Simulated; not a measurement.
MoC (P-6m2): electronic heat capacity and spin susceptibility from the density of states

The calculation used DFT PBE, scalar-relativistic, plane waves, PAW.

Cutoff 420 eV; k points 18×18×14 on the computed 2-atom cell (Γ-centred); Gaussian smearing, width 0.10 eV; no spin polarisation.

Relaxed cell: P-6m2, a = 2.916 Å, b = 2.916 Å, c = 2.824 Å, α = 90.00°, β = 90.00°, γ = 120.00°, 2 atoms in the primitive cell. Whether it is the stable form of this composition wasn't checked.

The density of states at the Fermi level is 0.413 states/eV in the cell of 2 atoms (1 formula unit; both spins, tetrahedra on a 27×27×21 mesh).

Task: What Sommerfeld coefficient and Pauli susceptibility does this give?

Result: Per formula unit N(E_F) = 0.413 states/eV. γ = (π²/3) k_B² N(E_F) N_A = 2.357 mJ/(mol K²) per state/eV, so γ = 1.0 mJ/(mol K²), a mole of formula units. χ_P = μ_B² N(E_F) N_A = 3.23×10⁻⁵ emu/mol per state/eV gives 1.3×10⁻⁵ emu/mol. This is the bare band result: a measured γ of the same phase is as a rule larger by a factor 1 + λ from phonons and spin fluctuations, the spin part of χ is larger by the Stoner factor, and a measured χ also holds orbital and core terms. N(E_F) at one energy is sensitive to the mesh where the density of states has sharp peaks.

Time and hardware: the PBE single point behind this (2 atoms in its input) needed 58 s of wall time on one thread (processor not recorded). The program was a development build.
